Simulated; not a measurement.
## YZn under changes of volume

One of the cells (22.559 Å³/atom); the others are scaled copies at fixed shape and fractional positions:

```
Y Zn
1.0
     3.56000    0.00000    0.00000
     0.00000    3.56000    0.00000
     0.00000    0.00000    3.56000
Y Zn
1 1
Direct
  0.00000 0.00000 0.00000
  0.50000 0.50000 0.50000
```

| Item | Value |
| --- | --- |
| Program | unnamed code |
| Functional | PBE |
| Potentials or basis | built-in PAW |
| Cutoff | 420 eV (not typed: the program's choice for these potentials) |
| k mesh | 8 × 8 × 8 |
| Occupations | fermi-dirac, width 0.05 eV |
| Spin | no spin polarisation |

| volume (Å³/atom) | energy over the lowest point (meV/atom) | pressure (GPa) |
| --- | --- | --- |
| 21.205 | ? | ? |
| 21.657 | 15.28 | 3.9 |
| 22.108 | 6.27 | 2.4 |
| 22.559 | 1.30 | 1.1 |
| 23.010 | 0.00 | -0.2 |
| 23.461 | 2.02 | -1.3 |
| 23.913 | 7.06 | -2.3 |

Task: What does the run at 21.205 Å³/atom give?

Result: Energy over the lowest point 28.74 meV/atom; pressure 5.6 GPa.

Worked out: A Birch-Murnaghan fit of order 3 (a polynomial in V^(-2/3)) to the other rows has its minimum at 22.95 Å³/atom with B0 = V·E''(V) = 61 GPa and B' = 4.0. It gives 28.80 meV/atom at 21.205 Å³/atom, against the run's 28.74, and -dE/dV = 5.6 GPa, against 5.6.

Energies are extrapolated to zero smearing.

Cost: 7 timed runs behind this (PBE single point; inputs of 2 atoms) took 0.75 to 1.1 s of wall time each (median 0.89 s), on 2 threads of Arm Neoverse V1. Launch command: `dft run input.yaml --threads 2 --pin off --max-ram 5120MiB --backend cpu --events-out ev --progress --plain --runs-dir out`. The hosts were shared with other jobs. The program was a development build.
